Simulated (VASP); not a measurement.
Here is a VASP 6.6.1 calculation.

Contents of INCAR:

```
SYSTEM = LiBr
PREC = Accurate
ENCUT = 520
EDIFF = 1E-7
ISMEAR = -1
SIGMA = 0.05
LREAL = .FALSE.
LASPH = .TRUE.
NELM = 60
ALGO = Normal
ISIF = 2
LWAVE = .FALSE.
LCHARG = .FALSE.
GGA = PE
NBANDS = 18
```

KPOINTS

```
Automatic mesh
0
G
  8 8 4
  0 0 0
```

The input POSCAR:

```
LiBr
1.0
    4.1398709784      0.0000000000      0.0000000000
   -2.0699354892      3.5852334357      0.0000000000
    0.0000000000      0.0000000000      6.6932914900
Br Li
2 2
Direct
    0.3333333333      0.6666666667      0.9981227600
    0.6666666667      0.3333333333      0.4981227600
    0.3333333333      0.6666666667      0.3768752400
    0.6666666667      0.3333333333      0.8768752400
```

Potentials or basis: VASP PAW PBE potentials, release 64 (Br, Li_sv).

Run with:

```console
$ cat potpaw_PBE.64/Br/POTCAR potpaw_PBE.64/Li_sv/POTCAR > POTCAR
$ mpirun -np 1 vasp_std > vasp.out
```

(1) Estimate the band gap on the k mesh.

(2) What does it give for the largest force?

Results:

(1) 5.01 eV, direct.

(2) 0.004 eV/Å.

The PBE single point behind this (4 atoms in its input) took 48 s of wall time on one MPI rank of Intel Xeon Platinum 8488C (Sapphire Rapids). The host was shared with other jobs.
